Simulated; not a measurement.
TaC under changes of volume

One of the cells (10.985 Å³/atom); the others are scaled copies at fixed shape and fractional positions:

```
Ta C
1.0
     0.00000    2.22300    2.22300
     2.22300    0.00000    2.22300
     2.22300    2.22300    0.00000
Ta C
1 1
Direct
  0.00000 0.00000 0.00000
  0.50000 0.50000 0.50000
```

| Property | Result |
| --- | --- |
| Program | unnamed code |
| Functional | HSE06 |
| Potentials or basis | built-in PAW |
| Cutoff | 420 eV (not typed: the program's choice for these potentials) |
| k mesh | 6 × 6 × 6 |
| Occupations | fermi-dirac, width 0.05 eV |
| Spin | no spin polarisation |

```tsv
volume (Å³/atom)	energy over the lowest point (meV/atom)	pressure (GPa)
10.326	?	?
10.546	22.04	16.2
10.766	5.70	8.0
10.985	0.00	0.6
11.205	4.02	-6.1
11.425	16.65	-12.2
11.645	37.24	-17.6
```

Problem. What does the run at 10.326 Å³/atom give?

Solution. Energy over the lowest point 50.28 meV/atom; pressure 25.3 GPa.

Worked out: A Birch-Murnaghan fit of order 3 (a polynomial in V^(-2/3)) to the other rows has its minimum at 11.00 Å³/atom with B0 = V·E''(V) = 349 GPa and B' = 4.1. It gives 50.25 meV/atom at 10.326 Å³/atom, against the run's 50.28, and -dE/dV = 25.2 GPa, against 25.3.

Energies are extrapolated to zero smearing.

Caveats: all runs use coarse meshes; the PAW data sets come from PBE, with cores solved anew for the run's functional, which leaves a small shift of forces and pressure; the thresholds are loose for stress.

Cost: 7 timed runs behind this (HSE06 single point; inputs of 2 atoms) took 12 to 18 s of wall time each (median 13 s), on one NVIDIA H100 GPU, with 2 threads of AMD EPYC 7R13 (Zen 3). The hosts were shared, so the times are rough. The program was a development build.
